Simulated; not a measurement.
# Ba$_{2}$CoWO$_{6}$: settings compared

The input file (plane waves):

```yaml
crystal:
  lattice:
    - [0.0, 4.099322, 4.099322]
    - [4.099322, 0.0, 4.099322]
    - [4.099322, 4.099322, 0.0]
  atoms:
    - { symbol: Ba, position: [0.25, 0.25, 0.25] }
    - { symbol: Ba, position: [0.75, 0.75, 0.75] }
    - { symbol: Co, position: [0.0, 0.0, 0.0] }
    - { symbol: O, position: [0.738, 0.262, 0.262] }
    - { symbol: O, position: [0.262, 0.738, 0.262] }
    - { symbol: O, position: [0.262, 0.738, 0.738] }
    - { symbol: O, position: [0.738, 0.262, 0.738] }
    - { symbol: O, position: [0.262, 0.262, 0.738] }
    - { symbol: O, position: [0.738, 0.738, 0.262] }
    - { symbol: W, position: [0.5, 0.5, 0.5] }
  symmetry: { tolerance: 0.0003 }
kpoints:
  mp_grid: { grid: [4, 4, 4], shift: [0, 0, 0] }
magnetization:
  spin_polarized: false
scf:
  occupations: { method: fermi_dirac }
hamiltonian:
  pseudopotentials: { kind: paw }
  xc: pbe
basis:
  ecutwfc: 420
output:
  forces: true
  stress: true
  eigenvalues: true
```

The command:

```bash
dft run input.yaml --threads 1 --pin off --max-ram 2560MiB --backend cpu --events-out ev --progress --plain --runs-dir out
```

Origin of the cell: a database entry, scaled a little.

The smearing width isn't typed, so it takes its default of 0.1 eV.

Output of this run (shortened):

```
Pseudopotentials: kind: paw
Pseudopotential: Ba, paw, valence charge 10, recommended cutoff 420 eV (normal), Ba.paw
Pseudopotential: Co, paw, valence charge 17, recommended cutoff 420 eV (normal), Co.paw
Pseudopotential: O, paw, valence charge 6, recommended cutoff 420 eV (normal), O.paw
Pseudopotential: W, paw, valence charge 14, recommended cutoff 420 eV (normal), W.paw
Functional definition: PBE
  exchange = pbe_x(kappa = kappa, mu = beta*pi^2/3)
  correlation = pbe_c(beta = beta)
Crystal: 10 atoms, lattice volume = 137.774 Å³
Basis set: ecut = 420 eV, 2733 PW (Γ), exchange–correlation on 80×80×80 points (8 copies of the dense FFT grid, shifted against one another)
Bands: 54, of which v1, the nominal top of the filled ones, is band 44 counted from 1 (43 counted from 0)
Symmetry: 48 space group operations
[… 10 lines left out …]
Initial density: superposition of atomic densities (neutral atoms: chi_scale 0, normalization atom), corrected by the library's trained network
Functional: x = pbe(κ = 0.804, μ = 0.219515), c = pbe(β = 0.066725)
SCF iter   1: F=—  HF=-30822.022290 eV  Δρ=1.52e-3  dr2=2.69e-3  defer=9
SCF iter   2: F=—  HF=-30822.024405 eV  Δρ=7.89e-4  dr2=6.91e-4  defer=12
SCF iter   3: F=—  HF=-30822.024695 eV  Δρ=2.37e-4  dr2=6.69e-5  defer=12
SCF iter   4: F=—  HF=-30822.024619 eV  Δρ=7.68e-5  dr2=1.29e-5  defer=12
SCF iter   5: F=—  HF=-30822.024617 eV  Δρ=2.61e-5  dr2=1.77e-6  defer=12
SCF iter   6: F=—  HF=-30822.024617 eV  Δρ=1.63e-5  dr2=5.10e-7  defer=12
SCF iter   7: F=-30822.024617 eV  HF=-30822.024617 eV  Δρ=5.59e-6  dr2=5.56e-8
SCF 1 converged in 7 iterations: F = -30822.024617 eV  dr2 = 5.56e-8
SCF converged after 7 iterations
Free energy (F): -30822.024617 eV
Harris-Foulkes:  -30822.024617 eV  (|F-HF|=3.81e-8)
Internal energy: -30821.877594 eV  (E = F + TS)
E sigma→0 (E₀):  -30821.951105 eV
Entropy (-TS):   -0.147022 eV (-14.702 meV/atom)
Fermi energy:    11.768255 eV
--- Per-component energies (eV) ---
  E_band       = -537.203850
  E_kinetic    = 2277.213929
  E_local      = -7620.268987  (includes V_loc(G=0)·N_el)
  E_nonlocal   = 862.066501
  E_hartree    = 3059.280800
  E_xc         = -1202.852312
  E_vxc        = -1277.333900  (∫ρ·V_xc dr)
  E_paw        = -21476.544904  (= ΣΔE_a)
  E_vpaw       = -897.464101  (= ΣTr[D̂ρ^β])
  E_aug_tail   = 0.014254  (compensation charges beyond the density's cutoff)
  E_ewald      = -6720.786877
  E_smearing   = -0.147022  (= −TS)
  Σ components = -30822.024617   (vs F -30822.024617, Δ=0.00e0)
--- Forces (eV/Å), atoms counted from 1 ---
  atom   1  Ba     0.000000    -0.000000    -0.000000
  atom   2  Ba     0.000000     0.000000     0.000000
  atom   3  Co    -0.000000     0.000000     0.000000
[… 2 lines left out …]
  atom   6  O      0.366982    -0.000000    -0.000000
  atom   7  O      0.000000     0.366982    -0.000000
  atom   8  O      0.000000    -0.000000    -0.366982
  atom   9  O      0.000000     0.000000     0.366982
  atom  10  W      0.000000    -0.000000     0.000000
  max |Σ_I F_I| component: 1.71e-16 eV/Å
--- Stress (GPa, compression-positive) ---
       -5.065062      -0.000000       0.000000
        0.000000      -5.065062      -0.000000
       -0.000000      -0.000000      -5.065062
  P = ⅓ Tr σ = -5.0651 GPa (-50.651 kbar)
```

The same input was run again with these changes:

1. `basis.xc_grid` default → 2; `kpoints.mp_grid.grid` [4, 4, 4] → [6, 6, 6]
2. `hamiltonian.xc` pbe → rpbe; `scf.occupations.method` fermi_dirac → cold; `scf.occupations.width` default → 0.2
3. `scf.n_extra_bands` default → 4; `scf.initial_density.chi_scale` default → 0.1
4. `scf.mixing` default → { algorithm: anderson, beta: 0.005, ndim: 1 }; `scf.max_iter` default → 100

```tsv
run	end	SCF iterations	P (GPa)	max force component (eV/Å)	moment (μB)	ΔE(σ→0) (meV/atom)
base	converged	7	-5.07	0.367	–	0
1	converged	7	-5.08	0.368	–	0.10
2	converged	8	-1.01	0.398	–	–
3	converged	11	-5.07	0.367	–	0.00
4	converged	36	-5.07	0.367	–	0.00
```

Energies are compared only where functional, datasets, charge and starting cell are the same.

Not properties of the system: run 2 (too coarse or loose: `scf.occupations.width` = 0.2).

Caveats of the base run: no spin polarisation, so a magnetic state may lie lower; no spin-orbit coupling, though heavy elements are present; the k mesh is coarse if the cell is a metal.

Run 2: forces of this functional can be a tenth off on datasets made under PBE; wide smearing.

Time of the base run: 2.5 s on 1 thread of Intel(R) Xeon(R) 6975P-C (Granite Rapids) (shared host), peak memory 0.49 GiB, from the program's own first density.
